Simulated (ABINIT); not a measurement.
# SnSe2 (P-3m1) in ABINIT: a series of runs

Aim: see how the results for SnSe2 move with the level of theory and the settings. Levels: r2SCAN, PBEsol, PBE. Tasks: single point.

Everything below comes from runs of ABINIT 10.8.3 (patched build). Logs are shortened: lines on timing, memory, paths and dates and some standing lists are left out, and cuts for length are marked. The log counts tension as positive stress, the text compression.

## Step 1: The structure

The structure is trigonal, space group P-3m1 (No. 164). Conventional cell: a = 3.811 Å, b = 3.811 Å, c = 6.136 Å, α = 90.00°, β = 90.00°, γ = 120.00°. Sn (site symmetry -3m) is surrounded by 6 Se at 2.68 Å. Around Se (site symmetry 3m) lie 3 Sn at 2.68 Å.

## Step 2: Single point, r2SCAN

The input, run.abi:

```
# Pseudopotentials
pp_dirpath "./"
pseudos "Sn.GGA_PBE-JTH.xml, Se.GGA_PBE-JTH.xml"

# Structure
acell 3*1.0 Angstrom
rprim
     3.8110000000     0.0000000000     0.0000000000
    -1.9055000000     3.3004228138     0.0000000000
     0.0000000000     0.0000000000     6.1360000000
ntypat 2
znucl 50 34
natom 3
typat 1 2 2
xred
     0.0000000000     0.0000000000     0.0000000000
     0.6666666667     0.3333333333     0.7510000000
     0.3333333333     0.6666666667     0.2490000000

# Plane-wave basis
ecut 489.804952 eV
pawecutdg 36.0

# k points
kptopt 1
ngkpt 5 5 3
nshiftk 1
shiftk 0.0 0.0 0.0

# Exchange and correlation
ixc -497498
usekden 1
pawxcdev 0

# Bands and occupations
nband 17
occopt 3
tsmear 0.00183747

# SCF cycle
nstep 100
tolvrs 1.0e-8

# Output
iomode 3
prtwf 0
prtden 0
prteig 0
prtebands 0
enunit 1
prtvol 2
```

Potentials or basis: JTH PAW PBE v2.0.

Command:

```
> abinit run.abi > log 2>&1
```

run.abo:

```text
.Version 10.8.3 of ABINIT
 Symmetries : space group P-3 m 1 (#164); Bravais hP (primitive hexag.)
================================================================================
 Values of the parameters that define the memory need of the present run
     intxc =       0    ionmov =       0      iscf =      17    lmnmax =      18
     lnmax =       6     mgfft =      48  mpssoang =       3    mqgrid =    3132
     natom =       3  nloc_mem =       2    nspden =       1   nspinor =       1
    nsppol =       1      nsym =      12    n1xccc =       1    ntypat =       2
    occopt =       3   xclevel =       2
       mpw =        1903          nfft =       43200          nkpt =          12
 PAW method is used; the additional fine FFT grid is defined by:
   mgfftf=        64    nfftf =    102400
================================================================================
================================================================================

--------------------------------------------------------------------------------
------------- Echo of variables that govern the present computation ------------
--------------------------------------------------------------------------------
 -outvars: echo values of preprocessed input variables --------
            acell      1.8897261259E+00  1.8897261259E+00  1.8897261259E+00 Bohr
              amu      1.18710000E+02  7.89600000E+01
             ecut      1.80000000E+01 Hartree
           enunit           1
              ixc     -497498
         kptrlatt        5    0    0      0    5    0      0    0    3
          kptrlen      3.47860785E+01
            natom           3
            nband          17
            ngfft          30      30      48
          ngfftdg          40      40      64
             nkpt          12
            nstep         100
             nsym          12
           ntypat           2
           occopt           3
        pawecutdg      3.60000000E+01 Hartree
         pawxcdev           0
           prtden           0
        prtebands           0
           prteig           0
          prtkden           1
           prtvol           2
            prtwf           0
            rprim      3.8110000000E+00  0.0000000000E+00  0.0000000000E+00
                      -1.9055000000E+00  3.3004228138E+00  0.0000000000E+00
                       0.0000000000E+00  0.0000000000E+00  6.1360000000E+00
          spgroup         164
           tolvrs      1.00000000E-08
           tsmear      1.83747000E-03 Hartree
            typat      1  2  2
          usekden           1
           useylm           1
           xangst      0.0000000000E+00  0.0000000000E+00  0.0000000000E+00
                       1.9055000000E+00  1.1001409379E+00  4.6081360000E+00
                       3.9252476502E-17  2.2002818759E+00  1.5278640000E+00
            xcart      0.0000000000E+00  0.0000000000E+00  0.0000000000E+00
                       3.6008731329E+00  2.0789650726E+00  8.7081149909E+00
                       7.4176430353E-17  4.1579301452E+00  2.8872445176E+00
             xred      0.0000000000E+00  0.0000000000E+00  0.0000000000E+00
                       6.6666666667E-01  3.3333333333E-01  7.5100000000E-01
                       3.3333333333E-01  6.6666666667E-01  2.4900000000E-01
            znucl       50.00000   34.00000

================================================================================

 chkinp: Checking input parameters for consistency.

================================================================================
== DATASET  1 ==================================================================

--- !DatasetInfo
iteration_state: {dtset: 1, }
dimensions: {natom: 3, nkpt: 12, mband: 17, nsppol: 1, nspinor: 1, nspden: 1, mpw: 1903, }
cutoff_energies: {ecut:  18.0, pawecutdg:  36.0, }
electrons: {nelect:   2.60000000E+01, charge:   0.00000000E+00, occopt:   3.00000000E+00, tsmear:   1.83747000E-03, }
meta: {optdriver: 0, ionmov: 0, optcell: 0, iscf: 17, paral_kgb: 0, }
...

 Real(R)+Recip(G) space primitive vectors, cartesian coordinates (Bohr,Bohr^-1):
 R(1)=  7.2017463  0.0000000  0.0000000  G(1)=  0.1388552  0.0801681  0.0000000
 R(2)= -3.6008731  6.2368952  0.0000000  G(2)=  0.0000000  0.1603362  0.0000000
 R(3)=  0.0000000  0.0000000 11.5953595  G(3)=  0.0000000  0.0000000  0.0862414
[... 156 lines left out ...]
  3.51E-14 2.61E-14 1.64E-14 9.54E-15 1.06E-14 4.94E-13 4.81E-13 3.19E-13
  4.70E-13 5.64E-13 3.07E-13 1.92E-13 1.91E-13 4.26E-13 2.04E-10 1.05E-09
  1.05E-06
 reduced coordinates (array xred) for    3 atoms
       0.000000000000      0.000000000000      0.000000000000
       0.666666666667      0.333333333333      0.751000000000
       0.333333333333      0.666666666667      0.249000000000
 rms dE/dt=  4.9922E-02; max dE/dt=  1.0590E-01; dE/dt below (all hartree)
    1       0.000000000000      0.000000000000      0.000000000000
    2       0.000000000000      0.000000000000      0.105901593718
    3      -0.000000000000      0.000000000000     -0.105901593718

 cartesian coordinates (angstrom) at end:
    1      0.00000000000000     0.00000000000000     0.00000000000000
    2      1.90550000000000     1.10014093793333     4.60813600000000
    3      0.00000000000000     2.20028187586667     1.52786400000000

 cartesian forces (hartree/bohr) at end:
    1     -0.00000000000000     0.00000000000000    -0.00000000000000
    2     -0.00000000000000    -0.00000000000000    -0.00913310136182
    3      0.00000000000000     0.00000000000000     0.00913310136182
 frms,max,avg= 4.3053853E-03 9.1331014E-03   0.000E+00  0.000E+00  0.000E+00 h/b

 cartesian forces (eV/Angstrom) at end:
    1     -0.00000000000000     0.00000000000000    -0.00000000000000
    2     -0.00000000000000    -0.00000000000000    -0.46964295481387
    3      0.00000000000000     0.00000000000000     0.46964295481387
 frms,max,avg= 2.2139181E-01 4.6964295E-01   0.000E+00  0.000E+00  0.000E+00 e/A
 length scales=  1.889726125908  1.889726125908  1.889726125908 bohr
              =  1.000000000000  1.000000000000  1.000000000000 angstroms
 Fermi (or HOMO) energy (eV) =   2.08926   Average Vxc (eV)= -10.23492
 Eigenvalues (   eV  ) for nkpt=  12  k points:
 kpt#   1, nband= 17, wtk=  0.01333, kpt=  0.0000  0.0000  0.0000 (reduced coord)
 -20.36857  -20.36857  -20.32342  -20.31018  -20.31018  -12.93634  -11.09221   -4.54537
   0.83823    0.83823    1.16700    1.16700    1.56679    3.09379    5.01280    6.62631
   6.62631
 kpt#   2, nband= 17, wtk=  0.08000, kpt=  0.2000  0.0000  0.0000 (reduced coord)
 -20.39053  -20.35731  -20.32004  -20.30967  -20.30537  -12.52800  -10.83846   -4.54472
  -1.60229   -0.32120   -0.20113    1.45160    1.47947    4.16071    5.88215    7.27903
   7.32247
 kpt#   3, nband= 17, wtk=  0.08000, kpt=  0.4000  0.0000  0.0000 (reduced coord)
 -20.42964  -20.34916  -20.33108  -20.28876  -20.28772  -11.52804  -10.55137   -5.48602
  -2.84209   -1.45779   -1.07563    0.68669    1.29337    3.11985    5.96335    7.53737
   7.63636
 kpt#   4, nband= 17, wtk=  0.08000, kpt=  0.2000  0.2000  0.0000 (reduced coord)
 -20.40941  -20.36129  -20.32012  -20.30768  -20.28773  -11.79982  -10.54719   -5.13591
  -2.33129   -2.07203   -0.29863   -0.02159    1.20761    3.87640    7.35407    7.81870
   8.03702
 kpt#   5, nband= 17, wtk=  0.08000, kpt=  0.4000  0.2000  0.0000 (reduced coord)
[... 16 lines left out ...]
 -20.42975  -20.34925  -20.33093  -20.28883  -20.28772  -11.43598  -10.65515   -5.62054
  -2.97984   -0.94488   -0.66700    0.57132    0.99012    2.64984    6.36714    7.97614
   8.20676
 kpt#  10, nband= 17, wtk=  0.08000, kpt= -0.2000  0.0000  0.3333 (reduced coord)
 -20.39072  -20.35745  -20.32015  -20.30995  -20.30545  -12.40510  -11.06592   -4.24717
  -1.10834   -0.37099   -0.06552    0.45739    1.21598    3.75845    6.43965    7.51295
   8.01068
 kpt#  11, nband= 17, wtk=  0.16000, kpt=  0.2000  0.2000  0.3333 (reduced coord)
 -20.40941  -20.36142  -20.32001  -20.30775  -20.28777  -11.69502  -10.69910   -5.10793
  -2.53007   -1.65394   -0.68013    0.23535    1.24219    4.07194    6.68435    7.62764
   8.58799
 kpt#  12, nband= 17, wtk=  0.16000, kpt=  0.4000  0.2000  0.3333 (reduced coord)
 -20.41742  -20.36924  -20.32070  -20.29363  -20.28725  -10.94666  -10.62093   -5.91497
  -3.02541   -2.27235   -1.40927    0.60323    1.10188    3.79905    7.02448    7.46417
   8.24758
 Total charge density [el/Bohr^3]
)     Maximum=    4.4831E+00  at reduced coord.    0.0000    0.0000    0.0000
)Next maximum=    4.1918E+00  at reduced coord.    0.9750    0.9750    0.0000
)     Minimum=   -8.5727E-03  at reduced coord.    0.3250    0.6500    0.2500
)Next minimum=   -8.5727E-03  at reduced coord.    0.3250    0.6750    0.2500
   Integrated=    2.6000E+01

--- !EnergyTerms
iteration_state     : {dtset: 1, }
comment             : Components of total free energy in Hartree
kinetic             :  1.86769914057543E+01
hartree             :  3.65789800966024E+01
xc                  : -1.87278626777995E+01
Ewald energy        : -5.60869136220706E+01
psp_core            :  4.39856430739351E+00
local_psp           : -9.54265858376975E+01
PAW spherical_terms :  6.17439973810751E+01
internal            : -4.88428289467424E+01
'-kT*entropy'       : -9.98564561380778E-08
total_energy        : -4.88428290465988E+01
total_energy_eV     : -1.32908108653342E+03
...

--- !EnergyTermsDC
iteration_state     : {dtset: 1, }
comment             : '"Double-counting" decomposition of free energy'
band_energy         : -9.69166523548643E+00
Ewald energy        : -5.60869136220706E+01
psp_core            :  4.39856430739351E+00
xc_dc               : -4.31698711303100E+01
PAW spherical_terms :  5.57070543231589E+01
internal            : -4.88428313573146E+01
'-kT*entropy'       : -9.98564561380778E-08
total_energy_dc     : -4.88428314571711E+01
total_energy_dc_eV  : -1.32908115212843E+03
...

--- !EnergyTermsWithPAWCore
iteration_state     : {dtset: 1, }
comment             : 'Components of total free energy, including PAW core contributions'
Total energy        : -1.10387662660380E+04
Total energy DC     : -1.10387662684486E+04
Total energy (eV)   : -3.00380132544265E+05
Total energy DC (eV): -3.00380132609861E+05
...

 Cartesian components of stress tensor (hartree/bohr^3)
  sigma(1 1)= -1.03452036E-04  sigma(3 2)=  0.00000000E+00
  sigma(2 2)= -1.03452036E-04  sigma(3 1)=  0.00000000E+00
  sigma(3 3)= -1.46059124E-04  sigma(2 1)=  0.00000000E+00

-Cartesian components of stress tensor (GPa)         [Pressure=  3.4615E+00 GPa]
- sigma(1 1)= -3.04366399E+00  sigma(3 2)=  0.00000000E+00
- sigma(2 2)= -3.04366398E+00  sigma(3 1)=  0.00000000E+00
- sigma(3 3)= -4.29720779E+00  sigma(2 1)=  0.00000000E+00

== END DATASET(S) ==============================================================
================================================================================

 -outvars: echo values of variables after computation  --------
            acell      1.8897261259E+00  1.8897261259E+00  1.8897261259E+00 Bohr
           etotal     -4.8842831457E+01
            fcart     -3.9881367639E-28  6.9076555026E-28 -0.0000000000E+00
                      -2.7916957347E-27 -3.4538277513E-27 -9.1331013618E-03
                       3.1905094111E-27  2.7630622011E-27  9.1331013618E-03
            rprim      3.8110000000E+00  0.0000000000E+00  0.0000000000E+00
                      -1.9055000000E+00  3.3004228138E+00  0.0000000000E+00
                       0.0000000000E+00  0.0000000000E+00  6.1360000000E+00
           strten     -1.0345203615E-04 -1.0345203604E-04 -1.4605912397E-04
                       0.0000000000E+00  0.0000000000E+00  0.0000000000E+00
           xangst      0.0000000000E+00  0.0000000000E+00  0.0000000000E+00
                       1.9055000000E+00  1.1001409379E+00  4.6081360000E+00
                       3.9252476502E-17  2.2002818759E+00  1.5278640000E+00
             xred      0.0000000000E+00  0.0000000000E+00  0.0000000000E+00
                       6.6666666667E-01  3.3333333333E-01  7.5100000000E-01
                       3.3333333333E-01  6.6666666667E-01  2.4900000000E-01
 Calculation completed.
```

Run time: 50 s. Hardware: 1 thread of Arm Neoverse V2, shared host; peak memory 0.14 GiB.

Results:

| Item | Value |
| --- | --- |
| Free energy | -1329.0812 eV |
| Largest force | 0.470 eV/Å |
| Band gap on the k mesh | 1.08 eV, indirect (least direct gap 1.53 eV) |
| Valence electrons inside the program's atomic spheres | Sn 11.87; Se 3.98 |

Forces on the atoms (eV/Å):
```
Sn   0.000  0.000  0.000
Se   0.000  0.000 -0.470
Se   0.000  0.000  0.470
```

Levels at points of the mesh, in eV from the valence-band top:
```
           k point  band 10  band 11  band 12  band 13  band 14  band 15  band 16  band 17
(0.00, 0.00, 0.00)    -0.73    -0.40    -0.40     0.00     1.53     3.45     5.06     5.06
```

Caveat: the cutoff is too short for stress, so the log's stress isn't used; totals of a meta-GGA on PAW files have another zero than those of a GGA; the PAW data sets were made with another functional, which shifts forces and pressure a little; spin-orbit coupling is left out, which moves the levels of the heavy elements; an odd mesh through Γ misses points on the zone boundary, where band edges often lie.

[end of part 1 of 2]
